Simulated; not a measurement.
# CrAgS2: the effect of Hubbard term

The system is CrAgS2.

```
CELL_PARAMETERS angstrom
1.74870 1.00961 6.82700
-1.74870 1.00961 6.82700
0.00000 -2.01922 6.82700
ATOMIC_POSITIONS crystal
Ag 0.84400 0.84400 0.84400
Cr 0.00000 0.00000 0.00000
S 0.26590 0.26590 0.26590
S 0.72870 0.72870 0.72870
```

Alike in all runs:

| Item | Value |
| --- | --- |
| Program | unnamed code |
| Task | density of states |
| Functional | PBEsol |
| Potentials or basis | all-electron LAPW, scalar-relativistic |
| Cutoff | 265 eV (chosen from the basis error) |
| Basis error allowed | 0.002 eV/atom |
| k mesh | 9 × 9 × 9 |
| Occupations | fermi-dirac, width 0.05 eV |
| Spin | collinear spin, ferromagnetic start |
| Starting moments | [0.0, 3.0, 0.0, 0.0] μB |

Problem. One run gave: gap on the mesh 0.64 eV; pressure -3.7 GPa; largest force 0.58 eV/Å. Which Hubbard term did it use?
A. Ag d U = 4 eV, Cr d U = 4 eV
B. Ag d U = 6 eV, Cr d U = 6 eV
C. none
D. Ag d U = 2 eV, Cr d U = 2 eV

Solution. C.

```tsv
Hubbard term	gap on the mesh (eV)	pressure (GPa)	largest force (eV/Å)
none	0.64	-3.7	0.58
Ag d U = 2 eV, Cr d U = 2 eV	0.80	-1.5	0.47
Ag d U = 4 eV, Cr d U = 4 eV	0.63	0.6	0.50
Ag d U = 6 eV, Cr d U = 6 eV	0.39	3.0	0.55
```

Caveats: an odd mesh through Γ misses points on the zone boundary, where band edges often lie; a cell with one magnetic atom can't hold antiferromagnetic order, which such compounds often take; the density of states is complete only up to the lowest level of the last band computed; the magnetic state may not be the lowest (some runs); U is the effective U less J, on atomic orbitals that reach past the spheres (some runs).

A gap of «none» marks a metal or a gap under the smearing width.

Run times: 4 timed runs behind this (inputs of 4 atoms) took 65 s to 1.9 min of wall time each, on 4 threads of Arm Neoverse V2. Launch command: `dft run input.yaml --threads 4 --pin off --max-ram 12288MiB --backend cpu --events-out ev --progress --plain --runs-dir out`. The hosts were shared with other jobs. The program was a development build.
